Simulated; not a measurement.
**TlPH₂O₄: gradients before and after relaxing the atoms**

Start: a structure deposited in the COD, taken as it stands.

Space group P2_1/c (No. 14); a = 6.5160, b = 4.5180, c = 14.3080 Å, β = 91.76°.

| site | Wyckoff | site symmetry | x | y | z |
| --- | --- | --- | --- | --- | --- |
| Tl | 4e | 1 | 0.2578 | 0.0019 | 0.1279 |
| H5 | 4e | 1 | 0.7577 | 0.9994 | 0.1849 |
| H9 | 2d | -1 | 0.5000 | 0.5000 | 0.0000 |
| H11 | 2c | -1 | 0.0000 | 0.5000 | 0.0000 |
| P | 4e | 1 | 0.7595 | 0.4786 | 0.1244 |
| O17 | 4e | 1 | 0.6671 | 0.7285 | 0.1816 |
| O21 | 4e | 1 | 0.6060 | 0.3429 | 0.0533 |
| O25 | 4e | 1 | 0.8293 | 0.2304 | 0.1908 |
| O29 | 4e | 1 | 0.9472 | 0.6044 | 0.0736 |

One atom of each set is listed.

Computed with an electronic-structure code: DFT, PBE, plane waves and PAW, scalar-relativistic, 420 eV cutoff, Γ-centred 3×5×2 k-points, Fermi–Dirac smearing 0.02 eV.

The largest force at the start is 2.4 eV/Å. Relaxing the ions at fixed cell moves them by 0.116 Å at most (atom 6, H) and 0.064 Å rms.

```
site  moved (Å)                           first shell before                         first shell after  V_zz before (10²¹ V/m²)  η before
  Tl      0.074  7 O at 2.80–3.17 Å; also 2 O at 3.47–3.61 Å    7 O at 2.84–3.15 Å; also 1 O at 3.48 Å                     7.35      0.77
  H5      0.116            1 O at 1.15 Å; also 1 O at 1.36 Å                             1 O at 1.05 Å                     0.52      0.14
  H9      0.000                    2 O at 1.24 Å, angle 180°                 2 O at 1.20 Å, angle 180°                     0.23      0.73
 H11      0.000                    2 O at 1.21 Å, angle 180°                 2 O at 1.20 Å, angle 180°                     0.46      0.49
   P      0.058                           4 O at 1.53–1.55 Å                        4 O at 1.53–1.59 Å                    -1.14      0.66
 O17      0.056            1 P at 1.53 Å; also 1 H at 1.36 Å         1 P at 1.53 Å; also 1 H at 1.47 Å                     8.40      0.30
 O21      0.072     1 H at 1.24 Å, 1 P at 1.53 Å, angle 121°  1 H at 1.20 Å, 1 P at 1.56 Å, angle 119°                     8.93      0.45
 O25      0.034     1 H at 1.15 Å, 1 P at 1.53 Å, angle 121°  1 H at 1.05 Å, 1 P at 1.59 Å, angle 117°                     9.89      0.51
 O29      0.039     1 H at 1.21 Å, 1 P at 1.55 Å, angle 121°  1 H at 1.20 Å, 1 P at 1.56 Å, angle 118°                     9.23      0.51
```

(1) How do the gradients change?

Answers

(1) 

```csv
site,V_zz after,η after,change of V_zz
Tl,6.30,0.62,-1.05
H5,1.75,0.11,+1.23
H9,0.57,0.39,+0.34
H11,0.58,0.43,+0.12
P,-2.18,0.76,-1.04
O17,8.35,0.12,-0.05
O21,9.29,0.46,+0.36
O25,10.88,0.67,+0.99
O29,9.39,0.51,+0.16
```

The largest change of V_zz is on H5, from 0.52 to 1.75. The whole tensor moves most on Tl, by 2.20 along its most changed direction. Where |V_zz| stays above 0.1 and the axes keep their order, η moves most on H9, from 0.73 to 0.39. On P V_xx and V_yy change places (or their axes turn by over 50°), so the two values of η hide a larger change. The bond to hydrogen gets shorter (H–O from 1.15 to 1.05 Å), and the gradient at hydrogen rises steeply with it.

Spin–orbit coupling is left out, which by the program's warning shifts gradients at and beside heavy atoms such as Tl by some per cent, and by up to a factor of two.

Of two timed runs behind this (inputs of 32 atoms), the shorter needed 37 s of wall time and the longer 3 min, on one thread of Intel Xeon 6975P-C (Granite Rapids). Launch command: `dft run input.yaml --threads 1 --pin off --max-ram 3072MiB --backend cpu --events-out ev --progress --plain --runs-dir out`. The hosts were shared, so the times are rough. The program was a development build.
